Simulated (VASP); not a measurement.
LiC under changes of volume

One of the cells (12.225 Å³/atom); the others are scaled copies at fixed shape and fractional positions:

```
CELL_PARAMETERS angstrom
-1.83809 2.43160 2.73520
1.83809 -2.43160 2.73520
1.83809 2.43160 -2.73520
ATOMIC_POSITIONS crystal
C 0.87310 0.00000 0.87310
C 0.12690 0.00000 0.12690
Li 0.26400 0.76400 0.50000
Li 0.73600 0.23600 0.50000
```

- Program: VASP 6.6.1
- Functional: PBE
- Potentials or basis: VASP PAW PBE potentials, release 64 (C, Li_sv)
- Cutoff: 520 eV
- k mesh: 9 × 9 × 9
- Occupations: fermi-dirac, width 0.05 eV
- Spin: no spin polarisation

```csv
volume (Å³/atom),energy over the lowest point (meV/atom),gap on the mesh (eV),largest force (eV/Å)
11.266,29.83,3.58,5.172
11.506,18.19,3.57,4.358
11.746,9.64,3.56,3.594
12.225,?,?,?
12.465,0.00,3.52,1.563
12.704,1.37,3.51,0.963
```

Problem. What does the run at 12.225 Å³/atom give?

Solution. Energy over the lowest point 0.78 meV/atom; gap on the mesh 3.54 eV; largest force 2.199 eV/Å.

Worked out: A Birch-Murnaghan fit of order 3 (a polynomial in V^(-2/3)) to the other rows has its minimum at 12.43 Å³/atom with B0 = V·E''(V) = 76 GPa and B' = 3.6 at fixed shape and positions, which overstates the stiffness. It gives 0.78 meV/atom at 12.225 Å³/atom, against the run's 0.78. A straight line through the other rows of the gap, of slope -0.601 eV per unit of ln V, gives 3.53 eV, against the run's 3.54.

Energies are extrapolated to zero smearing.

Caveats: the cutoff is under 1.25 times the usual one of these potentials, so pressure, stress and relaxed cells hold a basis-set (Pulay) error; the standard files for N, O and F lose accuracy on very short bonds; an odd mesh through Γ misses points on the zone boundary, where band edges often lie; forces of over 1 eV/Å show positions far from the minimum, so gaps and moduli don't describe the material at rest (some runs).

Time and hardware: 6 timed runs behind this (PBE equation of state; inputs of 4 atoms) took 32 to 41 s of wall time each (median 39 s), on one MPI rank of Intel Xeon 6975P-C (Granite Rapids). Launch command: `mpirun -np 1 vasp_std > vasp.out`. The hosts were shared with other jobs, which can slow a run.
